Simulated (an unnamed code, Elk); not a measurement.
Band gaps in eV at fixed geometries, by all-electron LAPW in the unnamed code (scalar-relativistic unless marked SOC) and, for TB-mBJ, by APW+lo in Elk 11.2.3 with local patches. Gaps are the smallest found on the k mesh and a high-symmetry path, without spin polarisation; semilocal functionals give too small gaps, and those under 0.4 eV may close off the mesh.

Columns without SOC leave out spin–orbit coupling, which matters for heavy atoms.

Geometries are held fixed; prototypes and MP cells needn't be known phases:

KCl: Pm-3m, a = 3.63 Å, b = 3.63 Å, c = 3.63 Å, α = 90.00°, β = 90.00°, γ = 90.00°; K 1a (0.000 0.000 0.000), Cl 1b (0.500 0.500 0.500); COD 1000050, reported; 7×7×7 mesh, smearing 0.02 eV
RbCl: Pm-3m, a = 3.74 Å, b = 3.74 Å, c = 3.74 Å, α = 90.00°, β = 90.00°, γ = 90.00°; Rb 1a (0.000 0.000 0.000), Cl 1b (0.500 0.500 0.500); COD 1011313, reported; 7×7×7 mesh, smearing 0.02 eV
RbAu: Pm-3m, a = 4.10 Å, b = 4.10 Å, c = 4.10 Å, α = 90.00°, β = 90.00°, γ = 90.00°; Rb 1b (0.500 0.500 0.500), Au 1a (0.000 0.000 0.000); COD 1517938, measured; 9×9×9 mesh, smearing 0.05 eV
AgCl: Cmcm, a = 3.74 Å, b = 11.11 Å, c = 3.92 Å, α = 90.00°, β = 90.00°, γ = 90.00°; Ag 4c (0.000 0.603 0.750), Cl 4c (0.500 0.635 0.250); MP-relaxed cell mp-570858; 9×9×8 mesh, smearing 0.03 eV
TlI: Pm-3m, a = 4.24 Å, b = 4.24 Å, c = 4.24 Å, α = 90.00°, β = 90.00°, γ = 90.00°; Tl 1a (0.000 0.000 0.000), I 1b (0.500 0.500 0.500); MP-relaxed cell mp-23197; 6×6×6 mesh, smearing 0.01 eV

```
    compound   PBE   LDA  PBEsol  r²SCAN  PBE + SOC  TB-mBJ (Elk)
 KCl (Pm-3m)  5.58  5.13       ?    6.40          –             –
RbCl (Pm-3m)  5.75     –       –       –          –          7.76
RbAu (Pm-3m)  0.23  0.14    0.15    0.54       0.20             –
 AgCl (Cmcm)     ?     –       –       –          –             ?
 TlI (Pm-3m)  1.71  1.56    1.62       ?       0.87             –
```

Fill in "r²SCAN" for the row "TlI (Pm-3m)".

2.06.

Fill in "TB-mBJ (Elk)" for the row "AgCl (Cmcm)".

2.45.

Fill in "PBEsol" for the row "KCl (Pm-3m)".

5.37.

Fill in "PBE" for the row "AgCl (Cmcm)".

0.46.

Wall-clock times with 2 to 4 atoms in the input: unnamed code (16 runs), 3.9 s to 2 min each. They ran on one thread of various Arm Neoverse and Intel Xeon processors (where recorded). Some hosts were shared with other jobs. The unnamed code was a development build.
